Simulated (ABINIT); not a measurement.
# Li3ClO (Pm-3m) in ABINIT: settings compared

Aim: see how the results for Li3ClO move with the level of theory and the settings. Levels: LDA, PBEsol. Tasks: dielectric tensor, positron lifetime.

Everything below comes from runs of ABINIT 10.8.3 (patched build). Logs are shortened: lines on timing, memory, paths and dates and some standing lists are left out, and cuts for length are marked. The log counts tension as positive stress, the text compression.

## Step 1: Starting point

The structure is cubic, space group Pm-3m (No. 221). The conventional cell has a = 3.908 Å, b = 3.908 Å, c = 3.908 Å, α = 90.00°, β = 90.00°, γ = 90.00°. Cl (site symmetry m-3m) is surrounded by 12 Li at 2.76 Å. Around O (site symmetry m-3m) lie 6 Li at 1.95 Å. Li (site symmetry 4/mmm) has 2 O at 1.95 Å as nearest neighbours.

The cell comes from a database or a generator and needn't be the stable form of this composition.

## Step 2: Dielectric tensor, LDA

run.abi reads:

```
# Datasets
ndtset 3

# Pseudopotentials
pp_dirpath "./"
pseudos "Cl.upf, O.upf, Li.upf"

# Structure
acell 7.3856865327 7.3856865327 7.3856865327
rprim
     1.0000000000     0.0000000000     0.0000000000
     0.0000000000     1.0000000000     0.0000000000
     0.0000000000     0.0000000000     1.0000000000
ntypat 3
znucl 17 8 3
natom 5
typat 1 2 3 3 3
xred
            0.0            0.0            0.0
            1/2            1/2            1/2
            1/2            1/2            0.0
            1/2            0.0            1/2
            0.0            1/2            1/2

# Plane-wave basis
ecut 952.398519 eV

# k points
ngkpt 6 6 6
nshiftk 1
shiftk 0.5 0.5 0.5

# Exchange and correlation
ixc 7

# Bands and occupations
nband 11
occopt 1

# SCF cycle
nstep 80
diemac 6.0

# Output
prteig 0
prtebands 0
prtwf 0
prtden 0
prtpot 0

# Dataset 1: ground state
kptopt1 1
tolvrs1 1.0e-15
prtwf1 1

# Dataset 2: derivatives of the wave functions by k
iscf2 -3
rfelfd2 2
rfdir2 1 1 1
getwfk2 1
kptopt2 2
nqpt2 1
qpt2 0.0 0.0 0.0
tolwfr2 1.0e-18
prtwf2 1

# Dataset 3: response at q = 0 to electric field
rfelfd3 3
rfdir3 1 1 1
getwfk3 1
getddk3 2
kptopt3 2
nqpt3 1
qpt3 0.0 0.0 0.0
tolvrs3 1.0e-9
```

mrgddb.in reads:

```
merged_DDB
Li3ClO
2
runo_DS1_DDB
runo_DS3_DDB
```

anaddb.abi reads:

```
ddb_filepath "merged_DDB"
output_file "anaddb.abo"
outdata_prefix "ana"
asr 1
chneut 1
dipdip 1
dieflag 2
enunit 0
```

Potentials or basis: PseudoDojo NC SR LDA v0.4.1 standard.

Run with:

```console
$ abinit run.abi > log 2>&1
$ mrgddb < mrgddb.in > mrgddb.log 2>&1
$ anaddb anaddb.abi > anaddb.log 2>&1
```

run.abo:

```text
.Version 10.8.3 of ABINIT
 DATASET    1 : space group Pm -3 m (#221); Bravais cP (primitive cubic)
================================================================================
 Values of the parameters that define the memory need for DATASET  1.
     intxc =       0    ionmov =       0      iscf =       7    lmnmax =       6
     lnmax =       6     mgfft =      40  mpssoang =       3    mqgrid =    3001
     natom =       5  nloc_mem =       1    nspden =       1   nspinor =       1
    nsppol =       1      nsym =      48    n1xccc =    2501    ntypat =       3
    occopt =       1   xclevel =       1
       mpw =        4013          nfft =       64000          nkpt =          10
================================================================================
================================================================================

 DATASET    2 : space group Pm -3 m (#221); Bravais cP (primitive cubic)
================================================================================
 Values of the parameters that define the memory need for DATASET  2 (RF).
     intxc =       0      iscf =      -3    lmnmax =       6     lnmax =       6
     mgfft =      40  mpssoang =       3    mqgrid =    3001     natom =       5
  nloc_mem =       1    nspden =       1   nspinor =       1    nsppol =       1
      nsym =      48    n1xccc =    2501    ntypat =       3    occopt =       1
   xclevel =       1
      nfft =       64000          nkpt =         108
================================================================================
================================================================================

 DATASET    3 : space group Pm -3 m (#221); Bravais cP (primitive cubic)
================================================================================
 Values of the parameters that define the memory need for DATASET  3 (RF).
     intxc =       0      iscf =       7    lmnmax =       6     lnmax =       6
     mgfft =      40  mpssoang =       3    mqgrid =    3001     natom =       5
  nloc_mem =       1    nspden =       1   nspinor =       1    nsppol =       1
      nsym =      48    n1xccc =    2501    ntypat =       3    occopt =       1
   xclevel =       1
      nfft =       64000          nkpt =         108
================================================================================
================================================================================

--------------------------------------------------------------------------------
------------- Echo of variables that govern the present computation ------------
--------------------------------------------------------------------------------
 -outvars: echo values of preprocessed input variables --------
            acell      7.3856865327E+00  7.3856865327E+00  7.3856865327E+00 Bohr
              amu      3.54527000E+01  1.59994000E+01  6.94100000E+00
           diemac      6.00000000E+00
             ecut      3.50000000E+01 Hartree
           getddk1          0
           getddk2          0
           getddk3          2
           getwfk1          0
           getwfk2          1
           getwfk3          1
             iscf1          7
             iscf2         -3
             iscf3          7
              ixc           7
           jdtset        1    2    3
                       outvar_i_n : Printing only first  50 k-points.
           kptopt1          1
           kptopt2          2
           kptopt3          2
         kptrlatt        6    0    0      0    6    0      0    0    6
          kptrlen      4.43141192E+01
            natom           5
            nband1         11
            nband2         11
            nband3         11
           ndtset           3
            ngfft          40      40      40
             nkpt1         10
             nkpt2        108
             nkpt3        108
             nqpt1          0
             nqpt2          1
             nqpt3          1
            nstep          80
             nsym          48
           ntypat           3
        optdriver1          0
        optdriver2          1
        optdriver3          1
           prtden           0
        prtebands           0
           prteig           0
[... 490 lines left out ...]
 Perturbation wavevector (in red.coord.)   0.000000  0.000000  0.000000
 Perturbation : homogeneous electric field along direction   1
 The set of symmetries contains only one element for this perturbation.
 symkpt : not enough symmetry to change the number of k points.

--------------------------------------------------------------------------------

--------------------------------------------------------------------------------

 Initialisation of the first-order wave-functions :
  ireadwf=   0

--- !BeginCycle
iteration_state: {dtset: 3, }
solver: {iscf: 7, nstep: 80, nline: 4, wfoptalg: 0, }
tolerances: {tolvrs: 1.00E-09, }
...

     iter   2DEtotal(Ha)        deltaE(Ha) residm    vres2
-ETOT  1  -46.731400076473     -4.673E+01 4.712E-01 9.968E+03
 ETOT  2  -50.430870489485     -3.699E+00 2.507E-02 1.344E+03
 ETOT  3  -51.145347292428     -7.145E-01 3.756E-03 2.201E+01
 ETOT  4  -51.155386286800     -1.004E-02 3.758E-05 7.985E-02
 ETOT  5  -51.155420293521     -3.401E-05 1.604E-07 6.328E-04
 ETOT  6  -51.155420679081     -3.856E-07 3.399E-09 8.391E-06
 ETOT  7  -51.155420685059     -5.978E-09 5.289E-11 1.185E-06
 ETOT  8  -51.155420685426     -3.672E-10 1.066E-12 6.544E-09
 ETOT  9  -51.155420685429     -2.764E-12 2.964E-14 2.742E-10

 At SCF step    9       vres2   =  2.74E-10 < tolvrs=  1.00E-09 =>converged.
-open ddk wf file :runo_DS2_1WF16
-open ddk wf file :runo_DS2_1WF17
-open ddk wf file :runo_DS2_1WF18
================================================================================

 ----iterations are completed or convergence reached----

 Mean square residual over all n,k,spin=   25.378E-16; max=  29.644E-15

 2DEtotal=   -0.5115542069E+02 Ha. Also 2DEtotal=   -0.139200991085E+04 eV
    (  non-var. 2DEtotal :   -5.1155419834E+01 Ha)
================================================================================

 ---- first-order wavefunction calculations are completed ----

 ==> Compute Derivative Database <==
 The violation of the charge neutrality conditions
 by the effective charges is as follows :
    atom        electric field
 displacement     direction
       1               1        0.000478        0.000000
       1               2        0.000000        0.000000
       1               3        0.000000        0.000000
       2               1        0.000000        0.000000
       2               2        0.000478        0.000000
       2               3        0.000000        0.000000
       3               1        0.000000        0.000000
       3               2        0.000000        0.000000
       3               3        0.000478        0.000000

 Effective charge tensors after
 imposition of the charge neutrality (if requested by user),
 and eventual restriction to some part :
   atom    displacement
         1         1   -1.285435E+00    0.000000E+00    0.000000E+00
         1         2    0.000000E+00   -1.285435E+00    0.000000E+00
         1         3    0.000000E+00    0.000000E+00   -1.285435E+00
         2         1   -2.025686E+00    0.000000E+00    0.000000E+00
         2         2    0.000000E+00   -2.025686E+00    0.000000E+00
         2         3    0.000000E+00    0.000000E+00   -2.025686E+00
         3         1    1.145446E+00    0.000000E+00    0.000000E+00
         3         2    0.000000E+00    1.145446E+00    0.000000E+00
         3         3    0.000000E+00    0.000000E+00    1.020228E+00
         4         1    1.145446E+00    0.000000E+00    0.000000E+00
         4         2    0.000000E+00    1.020228E+00    0.000000E+00
         4         3    0.000000E+00    0.000000E+00    1.145446E+00
         5         1    1.020228E+00    0.000000E+00    0.000000E+00
         5         2    0.000000E+00    1.145446E+00    0.000000E+00
         5         3    0.000000E+00    0.000000E+00    1.145446E+00
 Now, the imaginary part of the dynamical matrix is zeroed

  Dielectric tensor, in cartesian coordinates,
     j1       j2             matrix element
  dir pert dir pert     real part    imaginary part

   1    7   1    7         3.2047071444        -0.0000000000

   2    7   2    7         3.2047071444        -0.0000000000

   3    7   3    7         3.2047071444        -0.0000000000

  Effective charges, in cartesian coordinates,
  (from electric field response)
   if specified in the inputs, charge neutrality has been imposed
     j1       j2             matrix element
  dir pert dir pert     real part    imaginary part

   1    1   1    7        -1.2854351988         0.0000000000
   1    2   1    7        -2.0256856446         0.0000000000
   1    3   1    7         1.1454464513         0.0000000000
   1    4   1    7         1.1454464513         0.0000000000
   1    5   1    7         1.0202279409         0.0000000000
[... 7 lines left out ...]
   3    1   3    7        -1.2854351988         0.0000000000
   3    2   3    7        -2.0256856446         0.0000000000
   3    3   3    7         1.0202279409         0.0000000000
   3    4   3    7         1.1454464513         0.0000000000
   3    5   3    7         1.1454464513         0.0000000000

== END DATASET(S) ==============================================================
================================================================================

 -outvars: echo values of variables after computation  --------
            acell      7.3856865327E+00  7.3856865327E+00  7.3856865327E+00 Bohr
           etotal1    -5.4522650149E+01
           etotal2    -1.6060970045E+01
           etotal3    -5.1155420685E+01
            fcart1    -0.0000000000E+00 -0.0000000000E+00 -0.0000000000E+00
                      -0.0000000000E+00 -0.0000000000E+00 -0.0000000000E+00
                      -0.0000000000E+00 -0.0000000000E+00 -0.0000000000E+00
                      -0.0000000000E+00 -0.0000000000E+00 -0.0000000000E+00
                      -0.0000000000E+00 -0.0000000000E+00 -0.0000000000E+00
            fcart3     0.0000000000E+00  0.0000000000E+00  0.0000000000E+00
                       0.0000000000E+00  0.0000000000E+00  0.0000000000E+00
                       0.0000000000E+00  0.0000000000E+00  0.0000000000E+00
                       0.0000000000E+00  0.0000000000E+00  0.0000000000E+00
                       0.0000000000E+00  0.0000000000E+00  0.0000000000E+00
           strten1     2.0661524942E-04  2.0661524942E-04  2.0661524942E-04
                       0.0000000000E+00  0.0000000000E+00  0.0000000000E+00
           strten3     0.0000000000E+00  0.0000000000E+00  0.0000000000E+00
                       0.0000000000E+00  0.0000000000E+00  0.0000000000E+00
           xangst      0.0000000000E+00  0.0000000000E+00  0.0000000000E+00
                       1.9541684987E+00  1.9541684987E+00  1.9541684987E+00
                       1.9541684987E+00  1.9541684987E+00  0.0000000000E+00
                       1.9541684987E+00  0.0000000000E+00  1.9541684987E+00
                       0.0000000000E+00  1.9541684987E+00  1.9541684987E+00
             xred      0.0000000000E+00  0.0000000000E+00  0.0000000000E+00
                       5.0000000000E-01  5.0000000000E-01  5.0000000000E-01
                       5.0000000000E-01  5.0000000000E-01  0.0000000000E+00
                       5.0000000000E-01  0.0000000000E+00  5.0000000000E-01
                       0.0000000000E+00  5.0000000000E-01  5.0000000000E-01
 Calculation completed.
```

Run time: 11 min. Hardware: 1 thread of Arm Neoverse V1, shared host; peak memory 0.3 GiB.

What came out:

```
Free energy                             : -1483.6369 eV
Electronic dielectric tensor (diagonal) : 3.20
Born charges (mean of the diagonal)     : Cl -1.29; O -2.03; Li +1.10 e
```

Electronic dielectric tensor:
```
3.20 0.00 0.00
0.00 3.20 0.00
0.00 0.00 3.20
```

Born effective charge tensors (e):
atom 1, Cl
```
-1.29  0.00  0.00
 0.00 -1.29  0.00
 0.00  0.00 -1.29
```
atom 2, O
```
-2.03  0.00  0.00
 0.00 -2.03  0.00
 0.00  0.00 -2.03
```
atom 3, Li
```
1.15 0.00 0.00
0.00 1.15 0.00
0.00 0.00 1.02
```
atom 4, Li
```
1.15 0.00 0.00
0.00 1.02 0.00
0.00 0.00 1.15
```
atom 5, Li
```
1.02 0.00 0.00
0.00 1.15 0.00
0.00 0.00 1.15
```

Caveat: the cutoff is too short for stress, so the log's stress isn't used.

## Step 3: Positron lifetime, PBEsol

run.abi reads:

```
# Datasets
ndtset 2

# Pseudopotentials
pp_dirpath "./"
pseudos "Cl.GGA_PBE-JTH.xml, O.GGA_PBE-JTH.xml, Li.GGA_PBE-JTH.xml"

# Structure
acell 3.908337 3.908337 3.908337 Angstrom
rprim
     1.0000000000     0.0000000000     0.0000000000
     0.0000000000     1.0000000000     0.0000000000
     0.0000000000     0.0000000000     1.0000000000
ntypat 3
znucl 17 8 3
natom 5
typat 1 2 3 3 3
xred
            0.0            0.0            0.0
            1/2            1/2            1/2
            1/2            1/2            0.0
            1/2            0.0            1/2
            0.0            1/2            1/2

# Plane-wave basis
ecut 19.0
pawecutdg 38.0

# Exchange and correlation
ixc -116133

# SCF cycle
nstep 80

# Output
iomode 3
prteig 0
prtebands 0
prtwf 0

# Dataset 1: electrons
kptopt1 1
ngkpt1 5 5 5
nshiftk1 1
shiftk1 0.0 0.0 0.0
nband1 15
occopt1 3
tsmear1 0.05 eV
tolvrs1 1.0e-10
prtden1 1

# Dataset 2: positron in the electrons' density
positron2 1
ixcpositron2 11
getden2 1
kptopt2 0
nkpt2 1
kpt2 0.0 0.0 0.0
nband2 1
occopt2 2
occ2 1.0
posocc2 1.0
toldfe2 1.0e-7
nline2 10
nnsclo2 2
optforces2 0
optstress2 0
prtden2 0
```

Potentials or basis: JTH PAW PBE v2.0.

Run with:

```console
$ abinit run.abi > log 2>&1
```

run.abo:

```text
.Version 10.8.3 of ABINIT
 DATASET    1 : space group Pm -3 m (#221); Bravais cP (primitive cubic)
================================================================================
 Values of the parameters that define the memory need for DATASET  1.
     intxc =       0    ionmov =       0      iscf =      17    lmnmax =       9
     lnmax =       5     mgfft =      30  mpssoang =       2    mqgrid =    3001
     natom =       5  nloc_mem =       2    nspden =       1   nspinor =       1
    nsppol =       1      nsym =      48    n1xccc =       1    ntypat =       3
    occopt =       3   xclevel =       2
       mpw =        1599          nfft =       27000          nkpt =          10
 PAW method is used; the additional fine FFT grid is defined by:
   mgfftf=        45    nfftf =     91125
================================================================================
================================================================================

 DATASET    2 : space group Pm -3 m (#221); Bravais cP (primitive cubic)
[... 530 lines left out ...]
                      -0.0000000000E+00 -0.0000000000E+00 -0.0000000000E+00
            fcart2     9.9999999999E+99  9.9999999999E+99  9.9999999999E+99
                       9.9999999999E+99  9.9999999999E+99  9.9999999999E+99
                       9.9999999999E+99  9.9999999999E+99  9.9999999999E+99
                       9.9999999999E+99  9.9999999999E+99  9.9999999999E+99
                       9.9999999999E+99  9.9999999999E+99  9.9999999999E+99
           strten1     1.1005463431E-04  1.1005463431E-04  1.1005463431E-04
                       0.0000000000E+00  0.0000000000E+00  0.0000000000E+00
           strten2     9.9999999999E+99  9.9999999999E+99  9.9999999999E+99
                       9.9999999999E+99  9.9999999999E+99  9.9999999999E+99
           xangst      0.0000000000E+00  0.0000000000E+00  0.0000000000E+00
                       1.9541685000E+00  1.9541685000E+00  1.9541685000E+00
                       1.9541685000E+00  1.9541685000E+00  0.0000000000E+00
                       1.9541685000E+00  0.0000000000E+00  1.9541685000E+00
                       0.0000000000E+00  1.9541685000E+00  1.9541685000E+00
             xred      0.0000000000E+00  0.0000000000E+00  0.0000000000E+00
                       5.0000000000E-01  5.0000000000E-01  5.0000000000E-01
                       5.0000000000E-01  5.0000000000E-01  0.0000000000E+00
                       5.0000000000E-01  0.0000000000E+00  5.0000000000E-01
                       0.0000000000E+00  5.0000000000E-01  5.0000000000E-01
 Calculation completed.
```

Wall time 6.5 s (1 thread of AMD EPYC 9R45 (Zen 5), shared host); peak memory 0.09 GiB.

What came out:

| Quantity | Value |
| --- | --- |
| Free energy | -1464.6326 eV |
| Pressure | -3.2 GPa |
| Band gap on the k mesh | 4.65 eV, indirect (least direct gap 4.99 eV) |
| Positron lifetime, core in the independent-particle model | 181 ps |
| Positron lifetime | 181 ps |

Caveat: the PAW basis is incomplete for the positron; the PAW data sets were made with another functional, which shifts forces and pressure a little; an odd mesh through Γ misses points on the zone boundary, where band edges often lie. Expect the measured gap to be larger: semilocal functionals such as PBEsol lack the derivative discontinuity.

(Continued in part 2 of 2.)
